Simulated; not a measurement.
Relaxed structure of CF4 on the (001) surface of MoS2, one molecule per 34.4 Å² (the molecule's atoms stand last):

```
CELL_PARAMETERS angstrom
6.30590 0.00000 0.00000
-3.15295 5.46107 0.00000
0.00000 0.00000 23.16813
ATOMIC_POSITIONS crystal
S 0.66667 0.33333 0.34530
S 0.66667 0.83333 0.34530
S 0.16667 0.33333 0.34530
S 0.16667 0.83333 0.34530
Mo 0.33333 0.16667 0.41300
Mo 0.33340 0.66671 0.41297
Mo 0.83329 0.16660 0.41297
Mo 0.83330 0.66670 0.41298
S 0.66692 0.33345 0.48062
S 0.66666 0.83334 0.48073
S 0.16653 0.33348 0.48061
S 0.16653 0.83308 0.48062
F 0.09463 0.05265 0.61978
C 0.32524 0.16694 0.63913
F 0.44251 0.39727 0.61966
F 0.32447 0.16832 0.69683
F 0.43931 0.04947 0.62043
```

Level of theory: DFT PBE+D3(BJ), scalar-relativistic, plane waves, PAW. Plane waves to 420 eV, a k mesh through Γ of 3×3×1 on the computed 17-atom cell and Gaussian smearing (0.05 eV); no spin polarisation. The cell repeats along c with a dipole correction in the vacuum.

The slab and the molecular layer are also computed alone at these places.

(1) How does the adsorption energy per molecule split into interaction and deformation?

(2) How much charge moves across the plane at z = 12.75 Å, midway between slab and molecule?

(3) How does the density difference (whole less rigid parts, positive where electrons gather), summed over the plane, run along c?

Answers

(1) E_ads = -0.161 eV: interaction of the rigid parts -0.151 eV, deformation of the slab +0.004 eV, deformation of the molecule with its lateral interactions -0.014 eV.

(2) No net charge (under 0.01 e); half the integral of |Δρ| is 0.01 e.

(3)
```csv
z (Å),Δρ (e/Å)
6.08,0.000
6.23,0.000
6.37,0.000
6.66,0.000
6.81,0.000
6.95,0.000
7.10,0.000
7.38,0.000
7.53,0.000
7.67,0.000
7.82,0.000
8.11,0.000
8.25,0.000
8.40,0.000
8.54,0.000
8.83,0.000
8.98,0.000
9.12,0.000
9.27,0.000
9.56,0.000
9.70,0.000
9.85,0.001
9.99,0.001
10.28,0.000
10.43,0.000
10.57,-0.001
10.72,-0.001
11.00,0.000
11.15,0.002
11.29,0.005
11.44,0.007
11.73,0.007
11.87,0.005
12.02,0.003
12.16,0.001
12.45,-0.001
12.60,-0.002
12.74,-0.003
12.89,-0.003
13.18,-0.003
13.32,-0.003
13.47,-0.003
13.61,-0.003
13.90,-0.003
14.05,-0.001
14.19,0.000
14.34,-0.001
14.62,-0.003
14.77,-0.002
14.91,-0.001
15.06,0.000
15.35,0.000
15.49,0.000
15.64,0.000
15.78,0.000
16.07,0.000
16.22,0.000
16.36,0.000
16.51,0.000
16.80,0.000
16.94,0.000
17.09,0.000
17.23,0.000
17.52,0.000
17.67,0.000
17.81,0.000
17.96,0.000
18.24,0.000
18.39,0.000
18.53,0.000
```

Wall times, where recorded: PBE+D3(BJ) single point (3 runs, 5 to 17 atoms), 2.8 to 13 s each on 4 threads; PBE+D3(BJ) cell relaxation (3 atoms), 31 s on one thread; PBE+D3(BJ) relaxation (5 runs, 5 to 17 atoms), 11 s to 5.2 min each on 4 threads. They ran on various Arm Neoverse and Intel Xeon processors. Launch command of the longest: `dft run input.yaml --threads 4 --pin off --max-ram 10240MiB --backend cpu --events-out ev --progress --plain --runs-dir out`. Each time covers all that its run computed. The hosts were shared, and the program was a development build.
